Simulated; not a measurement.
**CaF2 under changes of volume**

One of the cells (14.167 Å³/atom); the others are scaled copies at fixed shape and fractional positions:

```
Ca F
1.0
     3.74957    0.00000    0.00000
     0.00000    3.74957    0.00000
     0.00000    0.00000    3.02289
Ca F
1 2
Direct
  0.00000 0.00000 0.50000
  0.50000 0.00000 0.00000
  0.00000 0.50000 0.00000
```

The cell comes from a database or a generator and needn't be the stable form of this composition.

```yaml
Program: an electronic-structure code
Functional: PBE
Potentials_or_basis: built-in PAW
Cutoff: "420 eV (not typed: the program's choice for these potentials)"
k_mesh: 7 × 7 × 9
Occupations: fermi-dirac, width 0.05 eV
Spin: no spin polarisation
```

| volume (Å³/atom) | energy over the lowest point (meV/atom) | pressure (GPa) | gap on the mesh (eV) |
| --- | --- | --- | --- |
| 13.317 | 12.27 | 5.1 | 5.22 |
| 13.600 | 4.99 | 3.1 | 5.22 |
| 13.883 | 1.01 | 1.4 | 5.22 |
| 14.167 | 0.00 | -0.2 | 5.21 |
| 14.450 | 1.56 | -1.6 | 5.21 |
| 14.733 | 5.52 | -2.9 | 5.20 |
| 15.017 | ? | ? | ? |

Q: What does the run at 15.017 Å³/atom give?

A: Energy over the lowest point 11.55 meV/atom; pressure -4.0 GPa; gap on the mesh 5.19 eV.

Worked out: A Birch-Murnaghan fit of order 3 (a polynomial in V^(-2/3)) to the other rows has its minimum at 14.13 Å³/atom with B0 = V·E''(V) = 75 GPa and B' = 4.7 at fixed shape and positions, which overstates the stiffness. It gives 11.57 meV/atom at 15.017 Å³/atom, against the run's 11.55, and -dE/dV = -4.0 GPa, against -4.0. A straight line through the other rows of the gap, of slope -0.197 eV per unit of ln V, extrapolates to 5.20 eV, against the run's 5.19.

Energies are extrapolated to zero smearing.

Caveats: odd divisions of the mesh miss points on the zone boundary, where band edges often lie, so the gap on the mesh can be too wide.

A mesh can miss the band edges.

Run times: 7 timed runs behind this (PBE single point; inputs of 3 atoms) took 0.8 to 0.95 s of wall time each (median 0.89 s), on 2 threads of Intel Xeon 6975P-C (Granite Rapids). Launch command: `dft run input.yaml --threads 2 --pin off --max-ram 5120MiB --backend cpu --events-out ev --progress --plain --runs-dir out`. The hosts were shared with other jobs. The program was a development build.
